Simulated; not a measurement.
Debugging a calculation of Mo$_{2}$N

The input below was meant for crystalline Mo$_{2}$N, with PBE, plane waves and PAW.

```yaml
crystal:
  lattice:
    - [-2.1, 2.1, 4.0]
    - [2.1, -2.1, 4.0]
    - [2.1, 2.1, -4.0]
  atoms:
    - { symbol: Mo, position: [0.258, 0.258, 0.0] }
    - { symbol: Mo, position: [0.008, 0.508, 0.5], spin: 2.0 }
    - { symbol: Mo, position: [0.492, 0.992, 0.5] }
    - { symbol: Mo, position: [0.742, 0.742, 0.0] }
    - { symbol: "N", position: [0.0, 0.0, 0.0] }
    - { symbol: "N", position: [0.75, 0.25, 0.5] }
basis:
  ecutwfc: 420
kpoints:
  mp_grid: { grid: [12, 12, 12] }
hamiltonian:
  xc: pbe
scf:
  occupations: { method: gaussian, width: 0.1 }
output:
  forces: true
  stress: true
  eigenvalues: true
  populations: true
magnetization:
  spin_polarized: false
```

Command:

```bash
dft run input.yaml --threads 1 --pin off --max-ram 2560MiB --backend cpu --events-out ev --progress --plain --runs-dir out
```

Output, shortened:

```text
Error: inconsistent input (magnetization.spin_polarized): false but per-atom `spin:`, `per_species`, `initial_magnetization`, `magnetic_field`, or `spin_locking` is set
```

**Question.** What is wrong, and how is it cured?

**Answer.** The fault is starting moments without spin polarisation. Moments need two spin channels. The cure is the moments removed, as this run is meant to be without spin (a magnetic crystal would need spin polarisation switched on instead).

Mended input, as a difference:

```diff
 crystal:
   atoms:
-    - { symbol: Mo, position: [0.008, 0.508, 0.5], spin: 2.0 }
+    - { symbol: Mo, position: [0.008, 0.508, 0.5] }
-magnetization:
-  spin_polarized: false
```

Result of the mended run: a pressure of 10.62 GPa, a largest force of 0.397 eV/Å, no gap.

The mended run took 37 s on 1 thread of Arm Neoverse V2, on a shared host, peak memory 0.55 GiB.